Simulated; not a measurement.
Write a Python script for the program's Python interface that makes a comparison of functionals at one structure of BaCd, space group Pm-3m. Use (first run): revPBE, PAW, the default cutoff (420 eV here), 5×5×5 k-points, Fermi-Dirac smearing of 0.15 eV. The script varies functional: revpbe, blyp, pbe, pbesol, r2scan.

```
CELL_PARAMETERS angstrom
4.25197 0.00000 0.00000
0.00000 4.25197 0.00000
0.00000 0.00000 4.25197
ATOMIC_POSITIONS crystal
Ba 0.00000 0.00000 0.00000
Cd 0.50000 0.50000 0.50000
```

Script `run_xc.py`:
```python
'''One structure of BaCd under several functionals.'''

import dft
import pandas as pd

cell = (
    dft.Lattice.from_parameters(4.251973, 4.251973, 4.251973, alpha=90.0, beta=90.0, gamma=90.0)
    .atom('Ba', (0.0, 0.0, 0.0))
    .atom('Cd', (0.5, 0.5, 0.5))
)

base = (
    cell.calculation()
    .pseudopotentials('paw')
    .kpoints(5, 5, 5)
    .occupations('fermi_dirac', width=0.15)
    .band_table()
)

rows = []
for value in ['revpbe', 'blyp', 'pbe', 'pbesol', 'r2scan']:
    report = base.functional(value).run(threads=1, backend='cpu').report
    rows.append((value, report['free_energy_ev'] / len(report['lattice']['sites']), report['n_iterations'], report['gap_by_band_count_ev'], report['n_kpoints']))

table = pd.DataFrame(rows, columns=['functional', 'F/atom (eV)', 'iterations', 'gap by band count (eV)', 'k-points'])
print(table.round(5).to_string(index=False))
```

`python run_xc.py` gives:
```text
DeckWarning: basis.ecutwfc = 420 eV, auto-derived from the records' recommended cutoffs: set by Ba (normal level)
DeckWarning: basis.ecutwfc = 500 eV, auto-derived from the records' recommended cutoffs: set by Ba (their level for a meta-GGA)
functional  F/atom (eV)  iterations  gap by band count (eV)  k-points
    revpbe  -7108.72576           6                -1.45594        10
      blyp  -7119.63103           6                -1.48890        10
       pbe  -7102.36343           6                -1.44018        10
    pbesol  -7023.65990           6                -1.43268        10
    r2scan  -7116.70042           6                -1.71036        10
```
(Warnings from the package without file and line.)

Reading the output:
- BLYP can be off by several per cent in the lattices of metals, and by several GPa in the pressure at a fixed cell.
- The mesh is modest for a metal, so energies can be off by several to tens of meV an atom and pressures by half a GPa or more; differences at equal mesh fare better.
- The smearing is wide enough that free energy and stress hold a thermal part of the electrons.
- A gap by band count of zero or less means overlapping bands, a metal.
- This cell is a computed structure, which may not be the phase found in nature.
- Gaps and levels are Kohn-Sham values on a finite set of k-points, without spin-orbit coupling.
- Total energies of different functionals can't be compared; pressures, moments and gaps at this one structure can.
- Cost: of the order of 4 core-seconds.

(Lines on the test bed's own set-up are left out of the output.)
